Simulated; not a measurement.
Equation of state of RbScS₂

```
Rb Sc S
1.0
     1.91495    1.10560    7.55200
    -1.91495    1.10560    7.55200
     0.00000   -2.21119    7.55200
Rb Sc S
1 1 2
Direct
  0.00000 0.00000 0.00000
  0.50000 0.50000 0.50000
  0.22811 0.22811 0.22811
  0.77189 0.77189 0.77189
```

Structure: COD 2020008, as refined from experiment and not relaxed.

Levels of theory: DFT, PBEsol, all-electron LAPW, scalar-relativistic; DFT, PBEsol, PAW with the program's default frozen-core files, scalar-relativistic.

For LAPW: a Γ-centred 9×9×9 k mesh, Fermi–Dirac smearing of 0.01 eV, basis error target 0.5 meV/atom, no spin polarisation. PAW takes a cutoff of 420 eV at this cell (files made with PBE, cores remade for this functional). The runs share mesh, smearing and spin set-up. Plane-wave (PAW) pressures include the program's estimate of the Pulay term.

The cell above is scaled evenly, with fractional coordinates and shape held.

```tsv
V/V(cell)	V (Å³/atom)	P, LAPW (GPa)	P, PAW (GPa)	gap on the k mesh, LAPW (eV)	free energy over the lowest listed, PAW (meV/atom)
0.9400	22.544	?	?	?	?
0.9600	23.024	1.32	1.32	1.61	2.0
0.9800	23.504	0.01	0.01	1.64	0.0
0.9900	23.743	-0.60	-0.60	1.66	0.4
1.0000	23.983	-1.17	-1.17	1.67	1.8
1.0100	24.223	-1.71	-1.72	1.68	3.9
1.0200	24.463	-2.23	-2.23	1.69	6.9
1.0400	24.943	-3.18	-3.19	1.71	15.0
1.0600	25.422	-4.04	-4.04	1.72	25.9
```

(1) Fill in the row V/V(cell) = 0.9400.

(2) What do Birch–Murnaghan fits to the pressures give?

## Answers

(1) P, LAPW (GPa) = 2.78, P, PAW (GPa) = 2.78, gap on the k mesh, LAPW (eV) = 1.58, free energy over the lowest listed, PAW (meV/atom) = 8.0.

(2) LAPW: V0 = 23.51 Å³/atom, B0 = 61 GPa, B0′ = 4.2; PAW: V0 = 23.51 Å³/atom, B0 = 61 GPa, B0′ = 4.2.

Cost: 18 timed runs behind this (inputs of 4 atoms) took 10 s to 1.7 min of wall time each (median 59 s), on one thread of AMD EPYC 7R43 (Zen 3) or Arm Neoverse V2. Launch command: `dft run input.yaml --threads 1 --pin off --max-ram 4096MiB --backend cpu --events-out ev --progress --plain --runs-dir out`. The hosts were shared with other jobs. The program was a development build.
